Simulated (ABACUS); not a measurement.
## SiS2 under changes of volume

One of the cells (22.339 Å³/atom); the others are scaled copies at fixed shape and fractional positions:

```
S Si
1.0
    -2.77961    2.77961    4.33698
     2.77961   -2.77961    4.33698
     2.77961    2.77961   -4.33698
S Si
4 2
Direct
  0.65799 0.62500 0.53299
  0.37500 0.90799 0.03299
  0.87500 0.34201 0.96701
  0.09201 0.12500 0.46701
  0.00000 0.00000 0.00000
  0.75000 0.25000 0.50000
```

The cell comes from a database or a generator and needn't be the stable form of this composition.

- Program: ABACUS 3.10.1
- Functional: PBE
- Potentials or basis: PseudoDojo NC SR 0.4.1 PBE standard
- Cutoff: 776 eV
- Density cutoff: 3102 eV
- Basis: plane waves
- k mesh: 7 × 7 × 7
- Occupations: fermi-dirac, width 0.05 eV
- Spin: no spin polarisation

| volume (Å³/atom) | energy over the lowest point (meV/atom) | pressure (GPa) | gap on the mesh (eV) | largest force (eV/Å) |
| --- | --- | --- | --- | --- |
| 20.999 | 44.64 | 7.9 | 3.15 | 1.004 |
| 21.446 | 25.54 | 5.8 | 3.18 | 0.733 |
| 21.892 | 12.10 | 3.9 | 3.21 | 0.482 |
| 22.339 | ? | ? | ? | ? |
| 22.786 | 0.00 | 0.6 | 3.26 | 0.036 |
| 23.233 | 0.37 | -0.8 | 3.27 | 0.162 |
| 23.679 | 4.46 | -2.1 | 3.22 | 0.346 |

What does the run at 22.339 Å³/atom give?

Energy over the lowest point 3.76 meV/atom; pressure 2.1 GPa; gap on the mesh 3.24 eV; largest force 0.251 eV/Å.

Worked out: A Birch-Murnaghan fit of order 3 (a polynomial in V^(-2/3)) to the other rows has its minimum at 22.97 Å³/atom with B0 = V·E''(V) = 73 GPa and B' = 4.4 at fixed shape and positions, which overstates the stiffness. It gives 3.76 meV/atom at 22.339 Å³/atom, against the run's 3.76, and -dE/dV = 2.1 GPa, against 2.1. A parabola through the other rows of the gap, of slope 0.743 eV per unit of ln V there, gives 3.24 eV, against the run's 3.24.

Energies are extrapolated to zero smearing.

Caveats: there are fewer bands than atomic start orbitals, so a level may be missed at k points of high symmetry; an odd mesh through Γ misses points on the zone boundary, where band edges often lie; forces of over 1 eV/Å show positions far from the minimum, so gaps and moduli don't describe the material at rest (some runs).

Cost: 7 timed runs behind this (PBE equation of state; inputs of 6 atoms) needed 24 to 28 s of wall time each (median 24 s), on 4 MPI ranks of AMD EPYC 9R14 (Zen 4). Launch command: `OMP_NUM_THREADS=1 mpirun -np 4 abacus > log`. The hosts were shared with other jobs.
